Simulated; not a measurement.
# SrCo2As2 (I4/mmm): a series of runs, part 2 of 2

Earlier steps stand in the parts before.

### Step 4. Relaxation of cell and atoms, PBEsol+D3(BJ), collinear spin, ferromagnetic start

Input file input.yaml:

```yaml
crystal:
  lattice:
    - [-1.9907572976, 1.9907572976, 5.7243631815]
    - [1.9907572976, -1.9907572976, 5.7243631815]
    - [1.9907572976, 1.9907572976, -5.7243631815]
  atoms:
    - { symbol: Sr, position: [0.0, 0.0, 0.0] }
    - { symbol: As, position: [0.64864529, 0.64864529, 0.0] }
    - { symbol: As, position: [0.35135471, 0.35135471, 0.0] }
    - { symbol: Co, position: [0.25, 0.75, 0.5], spin: 2.0 }
    - { symbol: Co, position: [0.75, 0.25, 0.5], spin: 2.0 }
hamiltonian:
  xc: pbesol
  pseudopotentials: { kind: paw }
  dispersion: d3bj
magnetization:
  spin_polarized: true
kpoints:
  mp_grid: { grid: [9, 9, 9] }
scf:
  occupations: { method: fermi_dirac, width: 0.05 }
output:
  forces: true
  stress: true
relax:
  f_tol: 0.01
  max_steps: 40
  cell: { stress_tol: 0.05 }
```

Potentials or basis: built-in PAW.

Started as:

```console
$ dft run input.yaml --threads 2 --pin off --max-ram 5632MiB --backend cpu --events-out ev --progress --plain --runs-dir out
```

Standard output:

```text
Warning: RAYON_NUM_THREADS=2 ignored (pool sized by the plan → 2); use --threads N
basis.fft_grid_basis auto: the FFT boxes are laid along the combinations [[1, 0, 1], [0, 1, 1], [0, 0, 1]] of the cell's own vectors, 3.982, 3.982 and 6.379 Å long. The dense box has 27×27×45 points. Along the cell's own vectors, as sized, it would have 45×45×45, 2.78 times as many. Of the 16 symmetry operations that the crystal satisfies within crystal.symmetry.tolerance (time reversal apart; of a slab, those that keep its plane) the dense box along the cell's own vectors carries 16, and the one as laid loses 12 of those. basis.fft_grid_basis: typed keeps the cell's own vectors: state it where this run's energies or levels are differenced outside the engine with another run's, or held beside a run that keeps those vectors.
Engine: dft, x86_64-unknown-linux-gnu
Pseudopotentials: kind: paw
Pseudopotential: Sr, paw, valence charge 10, recommended cutoff 420 eV (normal), Sr.paw
Pseudopotential: As, paw, valence charge 15, recommended cutoff 420 eV (normal), As.paw
Pseudopotential: Co, paw, valence charge 17, recommended cutoff 420 eV (normal), Co.paw
Functional definition: PBEsol
  exchange = pbesol_x
  correlation = pbesol_c
Crystal: 5 atoms, lattice volume = 90.745 Å³
Basis set: ecut = 420 eV, 1807 PW (Γ), FFT grids on a1+a3, a2+a3, a3, exchange–correlation on 54×54×90 points (8 copies of the dense FFT grid, shifted against one another)
Bands: 47, of which v1, the nominal top of the filled ones, is band 37 counted from 1 (36 counted from 0)
Symmetry: 16 space group operations
Space group: I4/mmm (ITA 139), of the structure as read, at distance tolerance 4.5e-5 Å
Magnetic group: BNS 139.531 (UNI 1191), of the structure as read, at distance tolerance 4.5e-5 Å
k-points: 75 of 729
Non-local potential: Sr, projectors of the file, l = 0: 3, l = 1: 2, l = 2: 2
Non-local potential: As, projectors of the file, l = 0: 2, l = 1: 2, l = 2: 3, l = 3: 1
Non-local potential: Co, projectors of the file, l = 0: 3, l = 1: 2, l = 2: 3, l = 3: 1
PAW form: soft (Blöchl's): semilocal exchange-correlation on the pseudo side does not see the compensation charge
PAW frozen core: Sr, regenerated for the run's functional, and the local potential with it (the file was generated under x = pbe(κ = 0.804, μ = 0.2195149727645171), c = pbe(β = 0.06672455060314922))
PAW frozen core: As, regenerated for the run's functional, and the local potential with it (the file was generated under x = pbe(κ = 0.804, μ = 0.2195149727645171), c = pbe(β = 0.06672455060314922))
PAW frozen core: Co, regenerated for the run's functional, and the local potential with it (the file was generated under x = pbe(κ = 0.804, μ = 0.2195149727645171), c = pbe(β = 0.06672455060314922))
PAW one-centre angular grid: Sr, 110 points (default); XC on 64 Gauss nodes
PAW one-centre angular grid: As, 590 points (default); XC on 64 Gauss nodes
PAW one-centre angular grid: Co, 590 points (default); XC on 64 Gauss nodes
Initial density: superposition of atomic densities (chi_scale 0.1, normalization cell, long waves kept (reshape's long-wave potential 0.01 eV rms))
Starting moments: Σ|m| = 4 μB on 2 of 5 sites
Initial wavefunctions: pseudopotential atomic-orbital guess
Functional: x = pbesol(κ = 0.804, μ = 0.12345679012345678), c = pbesol(β = 0.046)
SCF iter   1: F=—  HF=-23309.919459 eV  |F-HF|=—  |Δ(HF+E_count)|=         —  Δρ=7.08e-2 (↑7.08e-2 ↓6.37e-2)  dr2=1.40e1  dr2_m=4.27e-2  M=3.517 μB ∫|m|=3.821 μB  β_m=0.30  ethr=3.10e-3  ⟨swp⟩=7.4  Hψ=30341  notcnv=0  defer=12
Mixer restart at iter 1: flushing history
preconditioner: auto → Kerker (q_TF=auto, 2.637 Å⁻¹)  [metal: Δε(μ)=0.002 eV  Ē_g=9.601 eV  σ=0.050 eV  W_gap=0.01  n_scr=32 (ndim 8)  ℏωp=23.4 eV  f_vac=0.000  D(μ)=5.81/eV (n_scr^D=62)]
[... 120 lines left out ...]
SCF converged after 10 iterations
Magnetization: 0.8938 μB (37.4469 up, 36.5531 down)
Absolute magnetization: 0.9858 μB (∫|ρ↑−ρ↓|, with the PAW one-centre terms)
Spin contamination: 0.0221 ħ² per cell (⟨S²⟩ above its minimum at these occupations)
Per-site moments (μB) at R_I (Å): [(0.009644625803489773, 1.2991631332813816), (0.0012334766892010353, 0.9416187914276912), (0.0012334766892009403, 0.9416187914276912), (0.4353472378714223, 0.9416187914276912), (0.4353472378714223, 0.9416187914276912)]
Free energy (F): -23309.566191 eV
Harris-Foulkes:  -23309.566191 eV  (|F-HF|=0.00e0)
Internal energy: -23309.538706 eV  (E = F + TS)
E sigma→0 (E₀):  -23309.552448 eV
Entropy (-TS):   -0.027484 eV (-5.497 meV/atom)
Fermi energy:    14.300553 eV
--- Per-component energies (eV) ---
  E_band       = -1020.385327
  E_kinetic    = 1373.253997
  E_local      = -12271.772932  (includes V_loc(G=0)·N_el)
  E_nonlocal   = -210.291515
  E_hartree    = 5696.891215
  E_xc         = -649.241979
  E_vxc        = -735.457476  (∫ρ·V_xc dr)
  E_paw        = -9204.858225  (= ΣΔE_a)
  E_vpaw       = -569.899771  (= ΣTr[D̂ρ^β])
  E_aug_tail   = 0.000169  (compensation charges beyond the density's cutoff)
  E_ewald      = -8043.832724
  E_disp       = -2.130755  (pairwise vdW)
  E_core_change = 2.444043  (= ΣΔE_core)
  E_smearing   = -0.027484  (= −TS)
  E_closure    = -0.000000  (closes the sum)
  Σ components = -23309.566191   (vs F -23309.566191, Δ=0.00e0)
--- Forces (eV/Å), atoms counted from 1 ---
  atom   1  Sr    -0.00000000     0.00000000    -0.00000000
  atom   2  As    -0.00000000     0.00000000    -0.00234882
  atom   3  As     0.00000000     0.00000000     0.00234882
  atom   4  Co    -0.00000000    -0.00000000    -0.00000000
  atom   5  Co     0.00000000    -0.00000000     0.00000000
  max |Σ_I F_I| component: 3.69e-18 eV/Å
--- Stress (GPa, compression-positive) ---
       -0.004557       0.000000      -0.000000
        0.000000      -0.004557      -0.000000
       -0.000000      -0.000000       0.000339
  P = ⅓ Tr σ = -0.0029 GPa (-0.029 kbar)
--- Relaxed structure (6 steps of the walk, 6 accepted, 1 SCFs on fresh bases) ---
  F+E_penalty+E_count = -23309.56619070 eV   max|allowed force component| = 2.349e-3 eV/Å   (the final SCF, on the basis selected at the relaxed cell)
  cell:  # Å, volume = 82.8645 Å³
    - [-1.9379927575123999, 1.9379927575123999, 5.515743361751262]
    - [1.9379927575123999, -1.9379927575123999, 5.515743361751262]
    - [1.9379927575123999, 1.9379927575123999, -5.515743361751262]
  atoms:
    - { symbol: Sr, position: [-5.113836723657677e-20, -5.113836723657665e-20, 1.0551097053013906e-34] }
    - { symbol: As, position: [0.6406569069955215, 0.6406569069955215, 7.504759239193197e-35] }
    - { symbol: As, position: [0.3593430930044786, 0.3593430930044786, 9.420327954257999e-36] }
    - { symbol: Co, position: [0.25, 0.75, 0.49999999999999994] }
    - { symbol: Co, position: [0.75, 0.25, 0.49999999999999994] }
```

It took 68 s on 2 threads of Intel Xeon 6975P-C (Granite Rapids), shared host; peak memory 0.78 GiB.

What came out:

| Property | Result |
| --- | --- |
| Free energy | -23309.5662 eV |
| Relaxed volume | 16.57 Å³/atom |
| Relaxed cell | a = 6.159 Å, b = 6.159 Å, c = 6.159 Å, α = 143.32°, β = 143.32°, γ = 52.84° |
| Space group after relaxing (to 0.05 Å) | I4/mmm (No. 139) |
| Energy gained by relaxing | 37.7 meV/atom |
| Ionic steps | 7 |
| Pressure after relaxing | 0.0 GPa |
| Net moment | 0.89 μB per cell |
| Absolute moment | 0.99 μB per cell |
| Site moments | Sr +0.01; As +0.00; Co +0.44 μB |

Forces on the atoms (eV/Å):
```
Sr   0.000  0.000  0.000
As   0.000  0.000 -0.002
As   0.000  0.000  0.002
Co   0.000  0.000  0.000
Co   0.000  0.000  0.000
```

Step by step:
```tsv
step	energy change (eV)	largest force (eV/Å)	volume (Å³)
1	0.0000	0.2802	90.75
2	-0.1818	0.2973	81.92
3	-0.1899	0.0383	83.02
4	-0.1903	0.0062	82.81
5	-0.1903	0.0067	82.81
6	-0.1904	0.0021	82.86
7	-0.1884	0.0023	82.86
```

Final structure:
```xyz
5
Lattice="-1.9380 1.9380 5.5157 1.9380 -1.9380 5.5157 1.9380 1.9380 -5.5157" Properties=species:S:1:pos:R:3 pbc="T T T"
Sr    0.0000    0.0000    0.0000
As    0.0000    0.0000    7.0674
As    0.0000    0.0000    3.9641
Co    1.9380    0.0000    2.7579
Co    0.0000    1.9380    2.7579
```

Caveat: the plane-wave basis is chosen anew once the cell has moved, so the energies of steps on either side of that aren't comparable; the PAW data sets come from PBE, with cores solved anew for the run's functional, which leaves a small shift of forces and pressure.

### Step 5. The runs side by side

```tsv
level	pressure (GPa)	moment (μB)	relaxed volume (Å³/atom)
PBE+D3(BJ)	0.0	0.97	17.46
PBE+D4	0.0	0.93	17.64
PBEsol+D3(BJ)	0.0	0.89	16.57
```

Alike in all rows: task relaxation of cell and atoms; potentials or basis built-in PAW; spin collinear, ferromagnetic start; cell relaxed; k mesh 9 × 9 × 9; cutoff (eV) 420; smearing fermi-dirac 0.05 eV.

Caveats: the plane-wave basis is chosen anew once the cell has moved, so the energies of steps on either side of that aren't comparable; pairwise dispersion overbinds metals, which lowers pressure and volume (some runs); the PAW data sets come from PBE, with cores solved anew for the run's functional, which leaves a small shift of forces and pressure (some runs).

Absolute energies hang on the potentials; compare differences alone.
